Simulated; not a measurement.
Level of theory: DFT PBE, scalar-relativistic, plane waves, PAW. All cells share a 420 eV cutoff and Γ-centred k meshes spaced at most about 0.3 Å⁻¹ (about 0.25 or finer for metals, 2π included). No spin polarisation.

Temperature and zero-point effects are left out.

Question: Order these relaxed structures of Ti₄Ru by energy, lowest first, with the energy over the lowest of them.
A.

Space group Fmmm (No. 69). a = 3.112 Å, b = 4.746 Å, c = 22.179 Å, α = 90.00°, β = 90.00°, γ = 90.00°
```csv
atom,site,symmetry,x,y,z
Ti,8i,mm2,0.0000,0.0000,0.4103
Ti,8i,mm2,0.5000,0.0000,0.3034
Ru,4a,mmm,0.0000,0.0000,0.0000
```

B.

Space group P6/mmm (No. 191). a = 4.396 Å, b = 4.396 Å, c = 5.301 Å, α = 90.00°, β = 90.00°, γ = 120.00°
```
atom  site  symmetry       x       y       z
  Ti    4h       3m. 0.3333  0.6667  0.7401
  Ru    1b     6/mmm  0.0000  0.0000  0.5000
```

C.

Space group Im-3m (No. 229). a = 5.826 Å, b = 5.826 Å, c = 5.826 Å, α = 90.00°, β = 90.00°, γ = 90.00°
```json
{"atom": "Ti", "site": "8c", "symmetry": ".-3m", "x": "0.2500", "y": "0.2500", "z": "0.2500"}
{"atom": "Ru", "site": "2a", "symmetry": "m-3m", "x": "0.0000", "y": "0.0000", "z": "0.0000"}
```

Answer: A (0 meV/atom), C (581 meV/atom), B (674 meV/atom). Counting all near atoms (those within 1.25 times the shortest distance at each site; a plus sign parts nearer from farther groups; a slash parts the counts of unlike sites): A has Ti 2+10/14, Ru 4+10; C has Ti 2+6, Ru 8; B has Ti 8, Ru 12. Origin: A, reached from a Materials Project cell; B and C, invented.

Cells relaxed within their symmetry can be saddle points. Some candidate types were left out of the draw beforehand, so a known form may be missing.
